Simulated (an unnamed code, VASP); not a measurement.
# Two plane-wave programs on CdF2

```
CELL_PARAMETERS angstrom
0.00000 2.72238 2.72238
2.72238 0.00000 2.72238
2.72238 2.72238 0.00000
ATOMIC_POSITIONS crystal
Cd 0.00000 0.00000 0.00000
F 0.25000 0.25000 0.25000
F 0.75000 0.75000 0.75000
```

Alike in both runs: functional PBE; dispersion D3(BJ); k mesh 8 × 8 × 8; occupations gaussian, width 0.02 eV; no spin polarisation.

The unnamed code relaxed the structure, and its values are those at the end. VASP's run is a single point on that final structure, the one shown.

```csv
,VASP,unnamed code
version,VASP 6.6.1,unnamed code
potentials or method,"VASP PAW PBE potentials, release 64 (Cd, F)","scalar-relativistic, plane waves, PAW"
plane-wave cutoff (eV),520,420
valence electrons in the cell,26,34
```

```tsv
	VASP	unnamed code	unnamed code less VASP
gap on the k mesh at the Fermi level (eV)	2.96	2.99	+0.031
least direct gap on the mesh (eV)	3.49	3.52	+0.028
pressure (GPa)	0.6	0.0	-0.61
```

The two sets of potentials don't hold the same shells in valence.

A k mesh can miss the band edges. PBE gaps usually lie below the measured ones, often by a third to a half.

Cost of the runs:

|  | unnamed code | VASP |
| --- | --- | --- |
| wall time | 6.3 s | not given |
| run on | 1 thread | 1 core |
| processor | Arm Neoverse V2 | AMD EPYC 7R43 (Zen 3) |
| launch command | `dft run input.yaml --threads 1 --pin off --max-ram 2048MiB --backend cpu --events-out ev --progress --plain --runs-dir out` | `mpirun -np 1 vasp_std > vasp.out` |

Each time is that of a single run on a host shared with other jobs, which can slow it. The unnamed code's time covers its whole relaxation, of 5 steps. The unnamed code was a development build. These times show the scale of the cost.
